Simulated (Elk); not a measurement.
# Hf in Elk: single point with PBE

Aim: the single point of Hf with PBE.

Program: Elk 11.2.3 (patched build). These are calculated values, not measurements. Logs are shortened: lines on timing, memory, paths and dates and some standing lists are left out, and cuts for length are marked.

### 1 The cell of the first run

The cell holds a slab with vacuum, 5 atoms: a = 3.140 Å, b = 3.140 Å, c = 23.880 Å, α = 90.00°, β = 90.00°, γ = 90.00°.

### 2 Single point, PBE (the (1 0 0) slab of Hf, cut from the database cell, not relaxed)

The input, elk.in:

```
tasks
  0
  33
  43
  53

xctype
  20

rgkmax
  8.0

gmaxvr
  14.0

lmaxapw
  9

lmaxo
  8

nrmtscf
  1.5

nempty
  8

epspot
  1e-06

epsengy
  1e-05

maxscl
  120

stype
  3

swidth
  0.001837466

tforce
  .true.

plot3d
  0 0 0
  1 0 0
  0 1 0
  0 0 1
  12 12 86

tshift
  .false.

sppath
  './'

avec
  5.93289741845 0.00000000000 0.00000000000
  0.00000000000 5.93289741845 0.00000000000
  0.00000000000 0.00000000000 45.12665985606

atoms
  1
  'Hf.in'
  5
  0.5000000000 0.5000000000 0.3140703518   0.000 0.000 0.000
  0.0000000000 0.0000000000 0.4070351759   0.000 0.000 0.000
  0.5000000000 0.5000000000 0.5000000000   0.000 0.000 0.000
  0.0000000000 0.0000000000 0.5929648241   0.000 0.000 0.000
  0.5000000000 0.5000000000 0.6859296482   0.000 0.000 0.000

ngridk
  6 6 1
```

The input, Hf.in:

```
 'Hf'                                       : spsymb
 'hafnium'                                  : spname
  -72.0000                                  : spzn
   325367.3659                              : spmass
  0.235702E-06    2.7800    52.7922    700    : rminsp, rmt, rmaxsp, nrmt
  21                                        : nstsp
   1   0   1   2.00000  T                   : nsp, lsp, ksp, occsp, spcore
   2   0   1   2.00000  T
   2   1   1   2.00000  T
   2   1   2   4.00000  T
   3   0   1   2.00000  T
   3   1   1   2.00000  T
   3   1   2   4.00000  T
   3   2   2   4.00000  T
   3   2   3   6.00000  T
   4   0   1   2.00000  T
   4   1   1   2.00000  T
   4   1   2   4.00000  T
   4   2   2   4.00000  T
   4   2   3   6.00000  T
   4   3   3   6.00000  F
   4   3   4   8.00000  F
   5   0   1   2.00000  F
   5   1   1   2.00000  F
   5   1   2   4.00000  F
   5   2   2   2.00000  F
   6   0   1   2.00000  F
   1                                        : apword
    0.1500   0  F                           : apwe0, apwdm, apwve
   0                                        : nlx
   7                                        : nlorb
   0   2                                    : lorbl, lorbord
    0.1500   0  F                           : lorbe0, lorbdm, lorbve
    0.1500   1  F
   1   2                                    : lorbl, lorbord
    0.1500   0  F                           : lorbe0, lorbdm, lorbve
    0.1500   1  F
   2   2                                    : lorbl, lorbord
    0.1500   0  F                           : lorbe0, lorbdm, lorbve
    0.1500   1  F
   3   2                                    : lorbl, lorbord
    0.1500   0  F                           : lorbe0, lorbdm, lorbve
    0.1500   1  F
   3   2                                    : lorbl, lorbord
    0.1500   0  F                           : lorbe0, lorbdm, lorbve
   -0.5852   0  T
   0   2                                    : lorbl, lorbord
    0.1500   0  F                           : lorbe0, lorbdm, lorbve
   -2.4529   0  T
   1   2                                    : lorbl, lorbord
    0.1500   0  F                           : lorbe0, lorbdm, lorbve
   -1.2221   0  T
```

Potentials or basis: APW+lo.

Run with:

```
$ OMP_NUM_THREADS=8 elk
```

INFO.OUT:

```text
┌─────────────────────────┐
│ Elk code version 11.2.3 │
└─────────────────────────┘

All units are atomic (Hartree, Bohr, etc.)

┌─────────────────────────────────────────────────┐
│ Ground-state run starting from atomic densities │
└─────────────────────────────────────────────────┘

Lattice vectors :
   5.932897418       0.000000000       0.000000000
   0.000000000       5.932897418       0.000000000
   0.000000000       0.000000000       45.12665986

Reciprocal lattice vectors :
   1.059041622       0.000000000       0.000000000
   0.000000000       1.059041622       0.000000000
   0.000000000       0.000000000      0.1392344421

Unit cell volume      :    1588.425565
Brillouin zone volume :   0.1561610559

Muffin-tin inner radius fraction :   0.1000000000E-01

Nuclei treated as point charges

Species : 1 (Hf)
 parameters loaded from : Hf.in
 name : hafnium
 nuclear charge    :   -72.00000000
 electronic charge :    72.00000000
 atomic mass :    325367.3659
 muffin-tin radius :    2.780000000
 number of radial points in muffin-tin :   1049
 inner part over the whole radius :   0.9872201675E-02
 number on inner part of muffin-tin    :    759
 approximate nuclear radius :   0.1000320365E-03
 number of mesh points to nuclear radius :    406
 atomic positions (lattice), magnetic fields (Cartesian) :
  1 :   0.50000000  0.50000000  0.31407035    0.00000000  0.00000000  0.00000000
  2 :   0.00000000  0.00000000  0.40703518    0.00000000  0.00000000  0.00000000
  3 :   0.50000000  0.50000000  0.50000000    0.00000000  0.00000000  0.00000000
  4 :   0.00000000  0.00000000 -0.40703518    0.00000000  0.00000000  0.00000000
  5 :   0.50000000  0.50000000 -0.31407035    0.00000000  0.00000000  0.00000000

Total number of atoms per unit cell :    5
Total muffin-tin volume :    449.9797824
 ratio of muffin-tin to unit cell volume :   0.2832866660

Spin treatment :
 spin-unpolarised

Number of Bravais lattice symmetries :   16
Number of crystal symmetries         :   16
Crystal has inversion symmetry
Real symmetric eigensolver will be used

k-point grid :      6     6     1
k-point offset :    0.000000000       0.000000000       0.000000000
k-point set is reduced with full crystal symmetry group
Total number of k-points :       10

Muffin-tin radius times maximum |G+k| :    8.000000000
 using average radius
Maximum |G+k| for APW functions       :    2.877697842
Maximum (1/2)|G+k|²                   :    4.140572434
Maximum |G| for potential and density :    14.00000000
Constant for pseudocharge density :   10
 order of it for each species :   17
 order of it for pair densities of each species (exact exchange by exxq0 0: 19) :   13
Radial integration step length :    1

G-vector grid sizes :     27    27   210
Number of G-vectors :    73721

Maximum angular momentum used for
 APW functions            :    9
 outer part of muffin-tin :    8
 inner part of muffin-tin :    2

Total nuclear charge    :   -360.0000000
Total core charge       :    230.0000000
Total valence charge    :    130.0000000
Total excess charge     :    0.000000000
Total electronic charge :    360.0000000

Effective Wigner radius, rₛ :    1.017478527

Number of empty states         :     40
Total number of valence states :    106
Total number of core states    :    230

Third-order local-orbitals added for an l without core states : T
Total number of local-orbitals :    170

Exchange-correlation functional :     20     0     0
 Perdew-Burke-Ernzerhof, Phys. Rev. Lett. 77, 3865 (1996)
 gradient requirement :    1
 generalised gradient approximation (GGA)
[... 18 lines left out ...]

Energies :
 Fermi                       :    -0.37282963173429E-01
 sum of occupied eigenvalues :     -46281.220332828
 electron kinetic            :      84418.299887400
 core electron kinetic       :      81748.235299873
 Coulomb                     :     -158368.53558802
 Coulomb potential           :     -128384.46355938
 nuclear-nuclear             :      18736.225327385
 electron-nuclear            :     -225895.64465091
 Madelung                    :     -94176.303808334
 xc potential                :     -2315.0566608455
 exchange                    :     -1527.1152300786
 correlation                 :     -21.662305529157
 electron entropic           :    -0.14402285768195E-02
 total energy                :     -75499.014676461

Density of states at Fermi energy :    118.3813020
 (states/Hartree/unit cell)

Estimated indirect band gap :   0.5838478128E-02
 from k-point 7 to k-point 8
Estimated direct band gap   :   0.9399034125E-02
 at k-point 7

Charges :
 core                        :    230.0000000
 valence                     :    130.0000000
 interstitial                :    8.177274402
 muffin-tins (core leakage)
  species : 1 (Hf)
   atom 1                    :    69.66525945     ( -0.6849737630E-06)
   atom 2                    :    70.82663941     ( -0.6758517799E-06)
   atom 3                    :    70.83892787     ( -0.6757232072E-06)
   atom 4                    :    70.82663941     ( -0.6758517799E-06)
   atom 5                    :    69.66525945     ( -0.6849737630E-06)
 total in muffin-tins        :    351.8227256
 total calculated charge     :    360.0002350
 total charge                :    360.0000000
 error                       :   0.2350440093E-03

┌─────────────────┐
│ Loop number : 2 │
└─────────────────┘

Energies :
 Fermi                       :    -0.27564787962540E-01
 sum of occupied eigenvalues :     -46278.575854991
 electron kinetic            :      84412.570521675
 core electron kinetic       :      81743.958621266
 Coulomb                     :     -158369.61418991
 Coulomb potential           :     -128434.02569329
 nuclear-nuclear             :      18736.225327385
 electron-nuclear            :     -225848.20178291
 Madelung                    :     -94152.601343264
 xc potential                :     -2257.1206833728
 exchange                    :     -1527.1135389031
 correlation                 :     -21.659114330262
 electron entropic           :    -0.12618813355336E-02
 total energy                :     -75505.817583350

Density of states at Fermi energy :    98.92417589
 (states/Hartree/unit cell)

Estimated indirect band gap :   0.8769022133E-02
 from k-point 9 to k-point 2
Estimated direct band gap   :   0.1263973968E-01
 at k-point 7

Charges :
 core                        :    230.0000000
 valence                     :    130.0000000
 interstitial                :    8.212779048
 muffin-tins (core leakage)
  species : 1 (Hf)
   atom 1                    :    69.79768367     ( -0.6857424424E-06)
   atom 2                    :    70.74420777     ( -0.6761558495E-06)
   atom 3                    :    70.70343808     ( -0.6760268647E-06)
   atom 4                    :    70.74420777     ( -0.6761558495E-06)
   atom 5                    :    69.79768367     ( -0.6857424424E-06)
 total in muffin-tins        :    351.7872210
 total calculated charge     :    360.0002354
 total charge                :    360.0000000
 error                       :   0.2353541155E-03

RMS change in Kohn-Sham potential (target) :   0.5878644617     (  0.1000000000E-05)
Absolute change in total energy (target)   :    6.802906889     (  0.1000000000E-04)

[... 22 loops left out; their totals and residuals stand in TOTENERGY.OUT and RMSDVS.OUT ...]

┌──────────────────┐
│ Loop number : 25 │
└──────────────────┘

Energies :
 Fermi                       :     0.81041326705251E-01
 sum of occupied eigenvalues :     -46253.972084474
 electron kinetic            :      84444.704085847
 core electron kinetic       :      81749.253930091
 Coulomb                     :     -158384.32612372
 Coulomb potential           :     -128671.74968182
 nuclear-nuclear             :      18736.225327385
 electron-nuclear            :     -225639.63332806
 Madelung                    :     -94048.451282814
 xc potential                :     -2026.9264885024
 exchange                    :     -1527.8175672859
 correlation                 :     -21.638825503750
 electron entropic           :    -0.36027219797202E-02
 total energy                :     -75489.082033388

Density of states at Fermi energy :    348.3302544
 (states/Hartree/unit cell)

Estimated indirect band gap :   0.3774111989E-03
 from k-point 3 to k-point 5
Estimated direct band gap   :   0.5339416375E-03
 at k-point 5

Charges :
 core                        :    230.0000000
 valence                     :    130.0000000
 interstitial                :    8.236582839
 muffin-tins (core leakage)
  species : 1 (Hf)
   atom 1                    :    70.23673424     ( -0.7026598894E-06)
   atom 2                    :    70.42093037     ( -0.6980004699E-06)
   atom 3                    :    70.44808794     ( -0.6972204929E-06)
   atom 4                    :    70.42093037     ( -0.6980004699E-06)
   atom 5                    :    70.23673424     ( -0.7026598894E-06)
 total in muffin-tins        :    351.7634172
 total calculated charge     :    360.0002890
 total charge                :    360.0000000
 error                       :   0.2890346397E-03

RMS change in Kohn-Sham potential (target) :   0.3353862814E-06 (  0.1000000000E-05)
Absolute change in total energy (target)   :   0.3832974471E-07 (  0.1000000000E-04)

Convergence targets achieved

┌──────────────────┐
│ Loop number : 26 │
└──────────────────┘

Energies :
 Fermi                       :     0.81041263523955E-01
 sum of occupied eigenvalues :     -46253.972106541
 electron kinetic            :      84444.704059772
 core electron kinetic       :      81749.253913663
 Coulomb                     :     -158384.32612230
 Coulomb potential           :     -128671.74955377
 nuclear-nuclear             :      18736.225327385
 electron-nuclear            :     -225639.63345331
 Madelung                    :     -94048.451345410
 xc potential                :     -2026.9266125414
 exchange                    :     -1527.8175673524
 correlation                 :     -21.638825512070
 electron entropic           :    -0.36027218324253E-02
 total energy                :     -75489.082058110

Density of states at Fermi energy :    348.3302388
 (states/Hartree/unit cell)

Estimated indirect band gap :   0.3774035412E-03
 from k-point 3 to k-point 5
Estimated direct band gap   :   0.5339309465E-03
 at k-point 5

Charges :
 core                        :    230.0000000
 valence                     :    130.0000000
 interstitial                :    8.236582613
 muffin-tins (core leakage)
  species : 1 (Hf)
   atom 1                    :    70.23673409     ( -0.7026588733E-06)
   atom 2                    :    70.42093058     ( -0.6980000222E-06)
   atom 3                    :    70.44808806     ( -0.6972214948E-06)
   atom 4                    :    70.42093058     ( -0.6980000222E-06)
   atom 5                    :    70.23673409     ( -0.7026588733E-06)
 total in muffin-tins        :    351.7634174
 total calculated charge     :    360.0002890
 total charge                :    360.0000000
 error                       :   0.2890346180E-03

┌──────────────────────────────┐
│ Self-consistent loop stopped │
└──────────────────────────────┘

Wrote STATE.OUT

Warning : forces can be off the total's slope at a low rgkmax or by a GGA

Forces :
 species :    1 (Hf)
  atom :    1
   Hellmann-Feynman          :     0.00000000    0.00000000   -0.56996779
   IBS                       :    -0.00000000   -0.00000000    0.58127842
   total force               :     0.00000000   -0.00000000    0.01131062
   total magnitude           :     0.01131062
  atom :    2
   Hellmann-Feynman          :     0.00000000    0.00000000   -0.09231744
   IBS                       :    -0.00000000   -0.00000000    0.07186008
   total force               :     0.00000000   -0.00000000   -0.02045735
   total magnitude           :     0.02045735
  atom :    3
   Hellmann-Feynman          :    -0.00000000    0.00000000    0.00000000
   IBS                       :     0.00000000   -0.00000000    0.00000000
   total force               :     0.00000000   -0.00000000    0.00000000
   total magnitude           :     0.00000000
  atom :    4
   Hellmann-Feynman          :     0.00000000    0.00000000    0.09231744
   IBS                       :    -0.00000000    0.00000000   -0.07186008
   total force               :    -0.00000000    0.00000000    0.02045735
   total magnitude           :     0.02045735
  atom :    5
   Hellmann-Feynman          :     0.00000000    0.00000000    0.56996779
   IBS                       :    -0.00000000    0.00000000   -0.58127842
   total force               :    -0.00000000    0.00000000   -0.01131062
   total magnitude           :     0.01131062
```

It took 57 s on 8 threads of Arm Neoverse V2, shared host; peak memory 0.77 GiB.

Results:

| Quantity | Value |
| --- | --- |
| Free energy | -2054162.5692 eV |
| Largest force | 1.052 eV/Å |
| Band gap on the k mesh | none (metal or under the smearing width) |
| Work function | 4.08 eV |
| Density of states at the Fermi level | 12.80 states/eV per cell |

Forces in eV/Å, atoms in the order of the input:
```
Hf   0.000  0.000  0.582
Hf   0.000  0.000 -1.052
Hf   0.000  0.000  0.000
Hf   0.000  0.000  1.052
Hf   0.000  0.000 -0.582
```

Caveat: levels beside a vacuum are less certain in this program; with lmaxo under 10 this program's forces and energies of distorted or low-symmetry cells aren't converged; forces at this basis size can be off by some per cent.
